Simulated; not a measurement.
**Fe₃Co: a faulty run and its cure**

Someone meant to compute Fe₃Co with r2SCAN, plane waves and PAW and wrote this input.

```yaml
crystal:
  lattice:
    - [4.023579445, 0.0, 0.0]
    - [0.0, 4.023579445, 0.0]
    - [0.0, 0.0, 2.82770517]
  atoms:
    - { symbol: Fe, position: [0.5, 0.5, 0.0], spin: 2.96 }
    - { symbol: Fe, position: [0.5, 0.0, 0.5], spin: 3.16 }
    - { symbol: Fe, position: [0.0, 0.5, 0.5], spin: 3.16 }
    - { symbol: Co, position: [0.0, 0.0, 0.0], spin: 2.11 }
basis:
  ecutwfc: 500
kpoints:
  mp_grid: { grid: [10, 10, 14] }
hamiltonian:
  xc: r2scan
scf:
  occupations: { method: gaussian, width: 0.1 }
  max_iter: 2
  convergence: { accept_max_iter: true }
  initial_density: { chi_scale: 0, normalization: atom }
output:
  forces: true
  stress: true
  eigenvalues: true
  populations: true
magnetization:
  spin_polarized: true
```

Command:

```bash
dft run input.yaml --threads 1 --pin off --max-ram 2560MiB --backend cpu --events-out ev --progress --plain --runs-dir out
```

From the log (HF is the Harris–Foulkes energy, dr2 the density residual in eV):

```text
Crystal: 4 atoms, lattice volume = 45.778 Å³
Basis set: ecut = 500 eV, 1163 PW (Γ), exchange–correlation on 120×120×96 points (64 copies of the dense FFT grid, shifted against one another)
Bands: 46, of which v1, the nominal top of the filled ones, is band 33 counted from 1 (32 counted from 0)
Symmetry: 16 space group operations
Space group: P4/mmm (ITA 123), of the structure as read, at distance tolerance 3.6e-5 Å
k-points: 168 of 1400
PAW frozen core: Fe, regenerated for the run's functional (the file was generated under x = pbe(κ = 0.804, μ = 0.2195), c = pbe(β = 0.0667))
PAW frozen core: Co, regenerated for the run's functional (the file was generated under x = pbe(κ = 0.804, μ = 0.2195), c = pbe(β = 0.0667))
Initial density: superposition of atomic densities
Starting moments: Σ|m| = 11.39 μB on 4 of 4 sites
SCF iter   1: HF=-18588.309802 eV  Δρ=9.08e-2 (↑3.39e-2 ↓9.08e-2) dr2=4.25e0  dr2_τ=2.69e-2  dr2_m=4.82e-1  M=10.395 μB ∫|m|=10.780 μB
spin=Collinear: Kerker preconditioning applied to the charge; magnetization (m = ρ↑ − ρ↓) channel mixes plain (no charge-response kernel on spin).
SCF iter   2: F=-18588.148973 eV  HF=-18589.544724 eV  Δρ=5.80e-2 (↑2.12e-2 ↓5.80e-2) dr2=1.71e0  dr2_τ=1.96e-2  dr2_m=2.57e-1  M=9.807 μB ∫|m|=10.729 μB
stopped at the declared iteration budget: scf.max_iter = 2 spent with dr2 = 1.7e0 eV against the standard gate 1.0e-7 eV (scf.convergence.accept_max_iter; the run is reported unconverged — every observable carries the unconverged density's error)
SCF 1 stopped at its iteration budget after 2 iterations (unconverged): F = -18588.148973 eV  dr2 = 1.71e0
SCF stopped at the declared iteration budget after 2 iterations (unconverged)
the last check of whether an eigenvalue changes by more than its tolerance under the output density was not made (not_closed_by_the_thresholds)
Magnetization: 9.8069 μB (37.4035 up, 27.5965 down)
Absolute magnetization: 10.7320 μB (∫|ρ↑−ρ↓|, with the PAW one-centre terms)
Per-site moments (μB) at R_I (Å): [(2.5964, 1.0143), (2.9552, 1.0143), (2.9552, 1.0143), (1.7013, 1.0143)]
Free energy (F): -18588.148973 eV
E sigma→0 (E₀):  -18588.145669 eV
Entropy (-TS):   -0.006607 eV (-1.652 meV/atom)
Fermi energy:    18.124092 eV
--- Forces (eV/Å), atoms counted from 1 ---
  atom   1  Fe    -0.00000000    -0.00000000     0.00000000
  atom   2  Fe     0.00000000     0.00000000     0.00000000
  atom   3  Fe    -0.00000000    -0.00000000     0.00000000
  atom   4  Co    -0.00000000     0.00000000     0.00000000
--- Stress (GPa, compression-positive) ---
        2.893546       0.000000       0.000000
        0.000000       2.893546       0.000000
        0.000000       0.000000       3.187740
  P = ⅓ Tr σ = 2.9916 GPa (29.916 kbar)
```

**Question.** What is wrong, and how is it cured?

**Answer.** The fault is an unconverged density accepted at the iteration limit. The numbers come from a density that isn't self-consistent. The cure is a higher limit and no acceptance.

Mended input, as a difference (which also takes the starting density and starting moments of the reference run):

```diff
 crystal:
   atoms:
-    - { symbol: Fe, position: [0.5, 0.5, 0.0], spin: 2.96 }
-    - { symbol: Fe, position: [0.5, 0.0, 0.5], spin: 3.16 }
-    - { symbol: Fe, position: [0.0, 0.5, 0.5], spin: 3.16 }
-    - { symbol: Co, position: [0.0, 0.0, 0.0], spin: 2.11 }
+    - { symbol: Fe, position: [0.5, 0.5, 0.0], spin: 3.03 }
+    - { symbol: Fe, position: [0.5, 0.0, 0.5], spin: 3.2 }
+    - { symbol: Fe, position: [0.0, 0.5, 0.5], spin: 3.2 }
+    - { symbol: Co, position: [0.0, 0.0, 0.0], spin: 2.15 }
 scf:
-  max_iter: 2
-  convergence: { accept_max_iter: true }
-  initial_density: { chi_scale: 0, normalization: atom }
```

Result of the mended run: a pressure of 0.37 GPa, no gap, site moments (μB) Fe +2.69, Fe +2.87 (×2), Co +1.92.

The mended run took 5.8 min on 1 thread of Intel(R) Xeon(R) Processor @ 2.50GHz (Skylake/Cascade Lake), with other jobs on the host, peak memory 1 GiB.